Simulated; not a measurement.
The system is Ir.

```
Ir
1.0
     0.00000    1.91560    1.91560
     1.91560    0.00000    1.91560
     1.91560    1.91560    0.00000
Ir
1
Direct
  0.00000 0.00000 0.00000
```

Base run:

| Quantity | Value |
| --- | --- |
| Program | unnamed code |
| Functional | PBEsol |
| Potentials or basis | all-electron LAPW, scalar-relativistic |
| Cutoff | 284 eV |
| Density cutoff | 1137 eV |
| Basis error allowed | 0.001 eV/atom |
| k mesh | 12 × 12 × 12 |
| Occupations | fermi-dirac, width 0.05 eV |
| Spin | no spin polarisation |

Its results: pressure -0.7 GPa.

Problem. The run is repeated on the same cell with these changes: functional from PBEsol to BLYP. What comes out?

Solution. Pressure 28.7 GPa.

BLYP binds less tightly than PBEsol, so the same cell stands under more pressure.

Caveats: the pressure on the cell as given is tens of GPa (some runs).

Not every run made on this cell is shown here.

Wall times: BLYP band structure, 9.8 s on one thread of Arm Neoverse V2; PBEsol band structure, 11 s on one thread of Arm Neoverse V1. The times give a sense of scale, and aren't a controlled comparison. The hosts were shared, so the times are rough. The program was a development build.
